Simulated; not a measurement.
## Stress against strain in HgTe

```yaml
crystal:
  lattice:
    - [0.00000, 3.22350, 3.22350]
    - [3.22350, 0.00000, 3.22350]
    - [3.22350, 3.22350, 0.00000]
  atoms:
    - { symbol: Hg, position: [0.00000, 0.00000, 0.00000] }
    - { symbol: Te, position: [0.75000, 0.75000, 0.75000] }
```

Atoms are numbered in the order listed.

The cell is COD entry 1539232, as deposited and not checked against the literature; nothing was relaxed.

Spin–orbit coupling is left out, though it moves levels of the heavy atoms by tenths of an eV or more.

Level of theory: DFT, LDA, all-electron LAPW, scalar-relativistic.

Numerical set-up: a Γ-centred 11×11×11 k mesh, Fermi–Dirac smearing of 0.03 eV, basis error target 0.5 meV/atom, no spin polarisation.

The strain is applied along the Cartesian axes of the cell as listed (the other components stay zero). Fractional coordinates are held (clamped ions).

σ is the change of stress from the unstrained cell, whose pressure is -0.26 GPa (positive in compression); in σ tension is positive, so slopes are stress–strain coefficients at that pressure. In a metal the k mesh adds noise.

Only quantities that a quadratic follows smoothly over the whole series are listed; rougher ones are left out.

```csv
εzz,σzz (GPa),σxx (GPa)
-0.0300,-1.80,-1.35
-0.0200,-1.18,-0.87
0.0000,0.00,0.00
0.0100,0.57,0.39
0.0200,1.12,0.75
0.0300,1.65,1.09
```

(1) Fit the series and read off the stiffness at zero strain.

(2) One run, at εzz = -0.0100, is withheld. Predict its row.

Results:

(1) Least-squares fits y = p0 + p1 x + p2 x² to the rows give σzz (GPa): p1 = 57.5, p2 = -85; σxx (GPa): p1 = 40.6, p2 = -140. So C11 = 58 GPa and C12 = 41 GPa, which gives B = (C11 + 2 C12)/3 = 47 GPa.

(2) The fits give -0.58, -0.42; the run gave -0.58, -0.42.

Timing: 7 timed runs behind this (inputs of 2 atoms) needed 60 s to 2.3 min of wall time each (median 84 s), on one thread of Arm Neoverse V2 or Intel Xeon 6975P-C (Granite Rapids). Launch command: `dft run input.yaml --threads 1 --pin off --max-ram 3072MiB --backend cpu --events-out ev --progress --plain --runs-dir out`. The hosts were shared, and the program was a development build.
